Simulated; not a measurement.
The cell is CaClF (started from an entry of an open crystallographic database); cell and atoms were relaxed with r2SCAN. The symmetry is P4/nmm (No. 129, tetragonal); conventional cell a = 3.867 Å, c = 6.873 Å, 17.13 Å³ an atom. Ca has 4 F at 2.35 Å and 5 Cl at 2.95–3.12 Å; Cl has 5 Ca at 2.95–3.12 Å and 4 F at 3.10 Å; F has 4 Ca at 2.35 Å and 4 Cl at 3.10 Å.

4 runs of the program on this cell differ in the functional (and in the settings that go with it). Levels are in eV from each run's valence top; v1 is the last filled band, c1 the first empty one.

Run A, mean stress -0.2 GPa (compression positive):
```tsv
point	v2	v1	c1	c2
Γ	-0.03	-0.02	7.14	8.03
X	-0.31	-0.31	8.24	8.24
M	-0.64	-0.64	8.83	8.83
Z	-0.06	-0.06	7.71	8.03
```

Run B, mean stress +0.3 GPa (compression positive):
```tsv
point	v2	v1	c1	c2
Γ	0.00	0.00	8.77	9.30
X	-0.31	-0.31	9.90	9.90
M	-0.66	-0.66	10.61	10.61
Z	-0.02	-0.02	9.44	9.66
```

Run C, mean stress +2.1 GPa (compression positive):
```tsv
point	v2	v1	c1	c2
Γ	-0.04	-0.01	5.67	6.42
X	-0.30	-0.30	6.66	6.66
M	-0.62	-0.62	7.17	7.17
Z	-0.07	-0.07	6.15	6.58
```

Run D, mean stress +0.7 GPa (compression positive):
```tsv
point	v2	v1	c1	c2
Γ	0.00	0.00	8.05	8.62
X	-0.30	-0.30	9.15	9.15
M	-0.64	-0.64	9.81	9.81
Z	-0.03	-0.03	8.67	8.95
```

Q: Match the runs to PBE, r2SCANh, DDH-PBE0, PBE0.

A: A is r2SCANh, B is DDH-PBE0, C is PBE, D is PBE0. In order of the gap: PBE 5.67, r2SCANh 7.14, PBE0 8.05, DDH-PBE0 8.77 eV.

No spin polarisation and no zero-point or thermal motion.

The stress of a hybrid is loosely converged in these runs.

The meshes of the hybrids are coarse, so their gaps aren't converged to the digits shown.

Timing: 7 timed runs behind this (inputs of 6 atoms) took 3.7 to 32 s of wall time each (median 20 s), on 2 threads of AMD EPYC 7R13 (Zen 3), plus one NVIDIA H100 GPU for 4 of the runs. Of these: PBE band structure, 3.7 s on 2 threads; PBE relaxation, 15 s on 2 threads; r2SCANh single point, 20 s on one NVIDIA H100 GPU, with 2 threads; r2SCAN relaxation, 21 s on 2 threads. Each time covers all that its run computed. The hosts were shared with other jobs. The program was a development build.
